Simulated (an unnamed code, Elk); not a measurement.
# InAg3: Kohn–Sham core eigenvalues

```yaml
crystal:
  lattice:
    - [4.14400, 0.00000, 0.00000]
    - [0.00000, 4.14400, 0.00000]
    - [0.00000, 0.00000, 4.14400]
  atoms:
    - { symbol: In, position: [0.00000, 0.00000, 0.00000] }
    - { symbol: Ag, position: [0.00000, 0.50000, 0.50000] }
    - { symbol: Ag, position: [0.50000, 0.00000, 0.50000] }
    - { symbol: Ag, position: [0.50000, 0.50000, 0.00000] }
```

Atom numbers follow the list: In1, Ag2, Ag3, Ag4.

The cell comes from COD entry 1510013, which wasn't checked; take it as a given geometry.

All numbers below come from DFT, PBE, all-electron APW+lo, Dirac cores, scalar-relativistic bands (Elk 11.2.3 with local patches).

Settings: a Γ-centred 8×8×8 k mesh, Fermi–Dirac smearing of 0.0272 eV, R·Kmax = 8 on the mean sphere radius, lmax = 10, no spin polarisation; the unnamed code's LAPW agrees with Elk's plain run of this crystal in finding no gap (where the two part, Elk's levels and gaps are left out).

Levels are Kohn–Sham eigenvalues in eV below the Fermi level. Cores are solved by the Dirac equation on point nuclei, without Breit or QED terms; the bands are scalar-relativistic. These are initial-state values: measured binding energies are usually larger (except deep s levels of the heaviest atoms), while splittings and shifts carry over better.

In1 (sphere radius 2.55 bohr, 47.30 e inside): 1s 27733.5, 2s 4148.2, 2p1/2 3868.1, 2p3/2 3657.2, 3s 784.10, 3p1/2 671.09, 3p3/2 632.99, 3d3/2 433.17, 3d5/2 425.37, 4s 115.71
Ag2 (sphere radius 2.55 bohr, 45.89 e inside): 1s 25313.7, 2s 3724.3, 2p1/2 3460.7, 2p3/2 3285.4, 3s 680.86, 3p1/2 576.03, 3p3/2 545.08, 3d3/2 359.57, 3d5/2 353.34

Q: What are the spin–orbit splittings of the core shells of In1?

A: 2p 210.9 eV, 3p 38.1 eV, 3d 7.8 eV.

Wall times with 4 atoms in the input: unnamed code, 56 s, on one thread (processor not recorded). The unnamed code was a development build.
